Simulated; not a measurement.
## EuAl2Ga2

Method: PBE, scalar-relativistic; collinear spin; PAW, 420 eV, Γ-centred 10×10×10 mesh, 0.05 eV Gaussian smearing; PAW files: the program's generated set soft_2.

```
Al Eu Ga
1.0
    -2.14656    2.14656    5.51446
     2.14656   -2.14656    5.51446
     2.14656    2.14656   -5.51446
Al Eu Ga
2 1 2
Direct
  0.75000 0.25000 0.50000
  0.25000 0.75000 0.50000
  0.00000 0.00000 0.00000
  0.61358 0.61358 0.00000
  0.38642 0.38642 0.00000
```

The chain of runs began from a structure of the Materials Project database, expanded in volume; all values here are this work's own. Such entries can be computed or ordered models and not known phases.

The geometry is fixed. Moments are started on Eu in several ways. q is the propagation vector of an order in a doubled cell, in units of this cell's reciprocal vectors; doubled cells take an equivalent mesh or are counted from a ferromagnetic run in the same cell, unless said otherwise. Energies count from the first row, the state in which the cell was relaxed.

The starts:
- ferromagnetic
- no spin polarisation
- antiparallel, q = (0, 0, 1/2)
- antiparallel, q = (0, 1/2, 0)
- antiparallel, q = (1/2, 1/2, 1/2)

Problem. Which start ends lowest?

Solution. Lowest: ferromagnetic, though «antiparallel, q = (1/2, 1/2, 1/2)» and «antiparallel, q = (0, 1/2, 0)» lie within 1.5 meV/atom, too near to part.

```csv
start,largest typed moment (μB),ΔE (meV/atom),gap on the mesh (eV),P (GPa),final spin moments (μB)
ferromagnetic,7.00,0.0,metal,0.0,Eu 6.78
no spin polarisation,0.00,1404.3,metal,-2.5,none
"antiparallel, q = (0, 0, 1/2)",7.00,1.5,metal,0.1,"Eu 6.76, -6.76"
"antiparallel, q = (0, 1/2, 0)",7.00,1.5,metal,0.1,"Eu 6.77, -6.77"
"antiparallel, q = (1/2, 1/2, 1/2)",7.00,1.1,metal,0.1,"Eu 6.77, -6.77"
```

The program noted a lower state or an instability beside: antiparallel, q = (0, 0, 1/2). The lower rows of the table may be what it saw.

The row without spin polarisation prices the pairing of the open shell's electrons, not a magnetic ordering energy.

Only orders that fit these small cells were tried, so the real crystal's order may be another.

Without a U the 4f levels of Eu lie too near the Fermi level, so their share of the states there, and what hangs on it, is overstated. Spin–orbit coupling is left out. Site moments are of spin, integrated over atomic spheres.

The state of the open shells isn't shown to be the lowest.

Run times: 7 of the runs behind this (inputs of 5 to 10 atoms) needed 5.4 to 53 s of wall time each (median 32 s), on 4 threads of Intel Xeon 6975P-C (Granite Rapids). Of these: PBE single point (5 runs, 5 to 10 atoms), 5.4 to 53 s each; PBE cell relaxation (5 atoms), 41 s. Launch command: `dft run input.yaml --threads 4 --pin off --max-ram 7168MiB --backend cpu --events-out ev --progress --plain --runs-dir out`. The times give a sense of scale, and aren't a controlled comparison. The hosts were shared with other jobs. The program was a development build.
